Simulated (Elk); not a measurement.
An Elk run on CdS with settings drawn from a wide range, so not all are converged; totals and levels move with the basis, and no second program has checked them. Theory: Elk 11.2.3 with local patches, DFT, revPBE, all-electron APW+lo, Dirac cores, scalar-relativistic bands. Elk's input is in atomic units.

Command: `OMP_NUM_THREADS=1 elk` The run took 40 s on 1 thread of Arm Neoverse N1, with other jobs on the host, peak memory 0.08 GiB.

```
tasks
  0
  110
  115

xctype
  21

rgkmax
  8.5

gmaxvr
  12

lmaxapw
  9

lmaxo
  8

lmaxi
  4

nrmtscf
  2

nempty
  8

epspot
  1e-05

epsengy
  0.0001

maxscl
  60

swidth
  0.0005

stype
  0

lradstp
  4

mixtype
  3

hmaxvr
  4

nxoapwlo
  1

tforce
  .true.

sppath
  './'

avec
  0.00000000000 5.16795742376 5.16795742376
  5.16795742376 0.00000000000 5.16795742376
  5.16795742376 5.16795742376 0.00000000000

atoms
  2
  'Cd.in'
  1
  0.000000000000 0.000000000000 0.000000000000   0.000 0.000 0.000
  'S.in'
  1
  0.500000000000 0.500000000000 0.500000000000   0.000 0.000 0.000

ngridk
  8 8 8
```

Muffin-tin radii in the species files: Cd 2.59, S 2.20 bohr.

The cell is the one relaxed in the Materials Project (mp-370), not relaxed further here; entries there can be hypothetical. The listed cell was then made from it by scaling, straining or moving an atom.

**Question.** What does the run give?

**Answer.** It converged; total energy -5995.5647 Ha, charge error 0.0004 e; sphere charges Cd1 46.50, S2 14.53 e; gap 0.35 eV (so small a gap may close at points that the mesh and path miss); Cd1 core levels 1s 26506.9, 2s 3930.7, 2p1/2 3658.5, 2p3/2 3466.1, 3s 729.2, 3p1/2 620.2, 3p3/2 585.9, 3d3/2 393.2, 3d5/2 386.2, 4s 101.6 eV below the valence-band top; 16 SCF iterations.
